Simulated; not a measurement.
## Calculated Ba-135 nuclear quadrupole resonance for BaSeO4

Cell: a computed structure from the Materials Project (it need not be an observed phase), atoms as given.

Space group Pnma (No. 62); a = 9.0997, b = 5.6923, c = 7.4029 Å.

| site | Wyckoff | site symmetry | x | y | z |
| --- | --- | --- | --- | --- | --- |
| Ba | 4c | .m. | 0.6823 | 0.2500 | 0.3423 |
| Se | 4c | .m. | 0.5639 | 0.2500 | 0.8144 |
| O9 | 8d | 1 | 0.4188 | 0.5149 | 0.3166 |
| O17 | 4c | .m. | 0.8998 | 0.2500 | 0.5930 |
| O21 | 4c | .m. | 0.1996 | 0.2500 | 0.5376 |

One atom of each set is listed.

The numbers come from a DFT calculation (PBE, plane waves and PAW, scalar-relativistic, 420 eV cutoff, Γ-centred 3×4×4 k-points, Fermi–Dirac smearing 0.02 eV).

Ba-135: I = 3/2, Q = 153.0 mb (year-2017 value). Static lattice, zero field.

Question: At which frequencies do the Ba-135 NQR lines lie?

Answer: For I = 3/2 there is one line, ν = (|C_Q|/2)(1 + η²/3)^½.

```tsv
site	atoms	V_zz (10²¹ V/m²)	C_Q (MHz)	η	line frequencies (MHz)
Ba	4	6.71	24.8	0.78	13.6
```

Question: And for 137Ba (I = 3/2, Q = 236.0 mb) on Ba?

Answer: C_Q scales with Q to 38.3 MHz, with lines at 21.0 MHz.

The largest force is 0.5 eV/Å, so the atoms aren't at the calculated equilibrium and relaxing them would move these values. Without spin–orbit coupling (the program notes it for Ba) the gradients can shift by some per cent, and by up to a factor of two, as the program warns.

Hardware: 1 thread of INTEL XEON PLATINUM 8581C CPU @ 2.30GHz (Emerald Rapids) (x86_64; 8 cores open to the job, memory cap 3.0 GiB, no GPU), a shared host with a load of 0.2 a core. Wall time 46 s, CPU time 46 s, peak memory 1.1 GiB.
